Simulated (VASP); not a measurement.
Li3BrO:

```xyz
5
Lattice="3.9872 0.0000 0.0000 0.0000 3.9872 0.0000 0.0000 0.0000 3.9872" Properties=species:S:1:pos:R:3 pbc="T T T"
Li    1.9936    0.0000    0.0000
Li    0.0000    1.9936    0.0000
Li    0.0000    0.0000    1.9936
Br    1.9936    1.9936    1.9936
O     0.0000    0.0000    0.0000
```

- Program: VASP 6.6.1
- Task: relaxation of cell and atoms
- Functional: PBEsol
- Potentials or basis: VASP PAW PBE potentials, release 64 (Li_sv, Br, O)
- Cutoff: 600 eV
- k mesh: 6 × 6 × 6
- Occupations: gaussian, width 0.02 eV
- Spin: no spin polarisation

At the start: pressure -2.0 GPa; volume 12.68 Å³/atom.

Problem. How do energy, volume and symmetry change on relaxing?

Solution. Over 4 steps the energy falls by 3.2 meV/atom and the volume is 12.18 Å³/atom (-3.9 %); space group Pm-3m (No. 221, to 0.05 Å).

Step by step:
```tsv
step	energy change (eV)	largest force (eV/Å)	pressure (GPa)	volume (Å³)
1	0.0000	0.0000	-1.96	63.39
2	-0.0127	0.0000	-0.89	61.97
3	-0.0159	0.0000	-0.10	61.00
4	-0.0159	0.0000	-0.02	60.88
```

Final structure:
```
CELL_PARAMETERS angstrom
3.93395 0.00000 0.00000
0.00000 3.93395 0.00000
0.00000 0.00000 3.93395
ATOMIC_POSITIONS crystal
Li 0.50000 0.00000 0.00000
Li 0.00000 0.50000 0.00000
Li 0.00000 0.00000 0.50000
Br 0.50000 0.50000 0.50000
O 0.00000 0.00000 0.00000
```

Caveat: the cutoff is under 1.25 times the usual one of these potentials, so pressure, stress and relaxed cells hold a basis-set (Pulay) error; the PAW data sets were made with another functional, which shifts forces and pressure a little.

Run time: the PBEsol cell relaxation behind this (5 atoms in its input) took 47 s of wall time on one MPI rank of Intel Xeon Platinum 8488C (Sapphire Rapids). The command was `mpirun -np 1 vasp_std > vasp.out`. The host was shared with other jobs, which can slow a run.
